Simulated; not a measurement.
A first try at a scan of the Hubbard U of CsFeF₃, space group Pm-3m, using the program through its Python package.

Input file `csfef3.extxyz`:
```text
5
Lattice="4.31177 0.0 0.0 0.0 4.31177 0.0 0.0 0.0 4.31177" Properties=species:S:1:pos:R:3:initial_magmoms:R:1 pbc="T T T"
Cs    0.00000000    0.00000000    0.00000000  0.00
Fe    2.15588500    2.15588500    2.15588500  2.40
F     0.00000000    2.15588500    2.15588500  0.00
F     2.15588500    2.15588500    0.00000000  0.00
F     2.15588500    0.00000000    2.15588500  0.00
```

`csfef3_plus_u.py`
```python
"""How the states of CsFeF3 follow the Hubbard U."""

import logging
import sys

import dft as az
import numpy as np

logging.basicConfig(stream=sys.stdout, format="[%(levelname)s] %(message)s")
log = logging.getLogger("dft_job")
log.setLevel(logging.INFO)

XC = "pbesol"
CUTOFF_EV = 450
FILLING = "Fermi-Dirac"
SMEARING_WIDTH = 0.05


def count_gap(report):
    # lowest empty less highest filled band, counting bands; zero where they overlap
    return max(report.get("gap_by_band_count_ev") or 0.0, 0.0)


def main() -> None:
    cell = az.Crystal.from_extxyz("csfef3.extxyz")

    model = (
        cell.calculation()
        .functional(XC)
        .basis(CUTOFF_EV)
        .kpoints(6)
        .occupations(FILLING, width=SMEARING_WIDTH)
        .spin("collinear")
        .band_table()
    )
    row = []
    for u in [1.0, 3.0, 5.0, 7.0]:
        rep = model.hubbard("Fe", "d", u_eff=u).run(threads=1).report
        shell = rep["hubbard"]["n_scf"]
        rows.append((u, count_gap(rep), sum(shell) / len(shell), max(abs(m) for m in rep["site_moments_mub"]), rep["n_iterations"]))
    for row in rows:
        print("; ".join(f"{name} = {round(v, 4) if isinstance(v, float) else v}" for name, v in zip(["U_eff eV", "gap by band count eV", "Fe d occupation (projector)", "largest moment muB", "iterations"], row)))


if __name__ == "__main__":
    main()
```

Output of `python csfef3_plus_u.py`:
```text
RunWarning: this result is not held to the crystal's symmetry: a search behind the close, the SCF from the whole filling of its shells under DFT+U, one down a way that the close's least curvature shows or from a spin flipped beside it, or a hybrid's further exchange loop reached it with operations of the symmetry given up, or time reversal alone, or, in an antiferromagnet whose two spin channels the run had solved as images of one another, that relation alone, in this run, in the run whose saved state this one reads or, of a resume, in the run that it goes on from, or this run came to it under the operations of a state so reached, or, a hybrid's, of the run ahead that it set out from, which ended under fewer than keep its moments, or it is the reference of a hybrid's magnetic_configurations, whose members start in its state and can fall from a symmetric one. All that the run reports is of this result's state. A code that imposes the symmetry need not reach it. Under a hybrid such a state can turn at almost no cost, and its forces can then miss their target. Behind a further exchange loop or such a run ahead, and under the operations of a state that one reached, the report's [...]
Traceback (most recent call last):
  File "csfef3_plus_u.py", line 46, in <module>
    main()
    ~~~~^^
  File "csfef3_plus_u.py", line 40, in main
    rows.append((u, count_gap(rep), sum(shell) / len(shell), max(abs(m) for m in rep["site_moments_mub"]), rep["n_iterations"]))
    ^^^^
NameError: name 'rows' is not defined. Did you mean: 'row'?
```
(Warnings from the package without file and line, shortened.)

Find the fault and give the corrected script.

The fault: a variable's name is misspelt. The change:

```diff
--- before
+++ after
@@ -35,3 +35,3 @@
     )
-    row = []
+    rows = []
     for u in [1.0, 3.0, 5.0, 7.0]:
```

The mended script runs so:

```console
$ python csfef3_plus_u.py
RunWarning: this result is not held to the crystal's symmetry: a search behind the close, the SCF from the whole filling of its shells under DFT+U, one down a way that the close's least curvature [...]
U_eff eV = 1.0; gap by band count eV = 0.3153; Fe d occupation (projector) = 6.2361; largest moment muB = 3.4858; iterations = 2
U_eff eV = 3.0; gap by band count eV = 2.0987; Fe d occupation (projector) = 6.1972; largest moment muB = 3.516; iterations = 2
U_eff eV = 5.0; gap by band count eV = 3.3891; Fe d occupation (projector) = 6.1651; largest moment muB = 3.5398; iterations = 3
U_eff eV = 7.0; gap by band count eV = 4.089; Fe d occupation (projector) = 6.1388; largest moment muB = 3.5583; iterations = 3
```
(Warnings from the package without file and line, shortened.)

Notes:
- The magnetic order follows from the starting moments and needn't be the lowest.
- Semilocal gaps usually lie well under measured ones.
- With one magnetic atom the cell can hold only ferromagnetic order.
- An opening on this mesh may only mean that it misses a point where bands touch.
- This cell is a computed structure, which may not be the phase found in nature.
- Levels are Kohn-Sham eigenvalues on this mesh, without spin-orbit coupling.
- Shell occupations and the effect of U depend on the projectors; a run with no .spin step is spin-unpolarised, and each U may end in a state that isn't the lowest.
- Wall time of the script: 16 min on 1 thread of Arm Neoverse V2, with other jobs on the host, peak memory 1.3 GiB.

(A comment or docstring line of the script was reworded after the run, the code is as it ran.)
